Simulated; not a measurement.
# CuSe2, one structure, two calculations

Cell: a Materials Project structure (computed, not necessarily an observed phase), atoms as given.

```xyz
12
Lattice="6.1343 0.0000 0.0000 0.0000 6.1343 0.0000 0.0000 0.0000 6.1343" Properties=species:S:1:pos:R:3 pbc="T T T"
Cu    0.0000    0.0000    0.0000
Cu    3.0672    0.0000    3.0672
Cu    3.0672    3.0672    0.0000
Cu    0.0000    3.0672    3.0672
Se    2.3943    2.3943    2.3943
Se    0.6729    3.7400    5.4614
Se    5.4614    0.6729    3.7400
Se    3.7400    5.4614    0.6729
Se    3.7400    3.7400    3.7400
Se    5.4614    2.3943    0.6729
Se    0.6729    5.4614    2.3943
Se    2.3943    0.6729    5.4614
```

Sites (sets of like atoms) are named by element and the number of their first atom in this list.

First run. The numbers come from a DFT calculation (PBE, plane waves and PAW, scalar-relativistic, 420 eV cutoff, Γ-centred 5×5×5 k-points, Fermi–Dirac smearing 0.05 eV).

```csv
site,atom,V_zz (10²¹ V/m²),η
Cu,1,0.40,0.00
Se,5,34.5,0.00
```

Second run. The same atoms and settings, except that the functional is r2SCAN, the cutoff is 500 eV and the mesh is 6×6×6.

Problem. What does the second run give?

Solution. 

| site | atom | V_zz | η | change of V_zz |
| --- | --- | --- | --- | --- |
| Cu | 1 | 0.57 | 0.00 | +0.17 |
| Se | 5 | 37.6 | 0.00 | +3.11 |

The largest change of V_zz is on Se, from 34.5 to 37.6. In per cent, |V_zz| changes by +9 on Se (all sites that start above 2).

For the first run: The largest force is 0.3 eV/Å, so the atoms aren't at the calculated equilibrium and relaxing them would move these values.

Timing: of two timed runs behind this (inputs of 12 atoms), the shorter took 25 s of wall time and the longer 1.7 min, on one thread of Arm Neoverse V2. Launch command: `dft run input.yaml --threads 1 --pin off --max-ram 2560MiB --backend cpu --events-out ev --progress --plain --runs-dir out`. The hosts were shared, so the times are rough. The program was a development build.
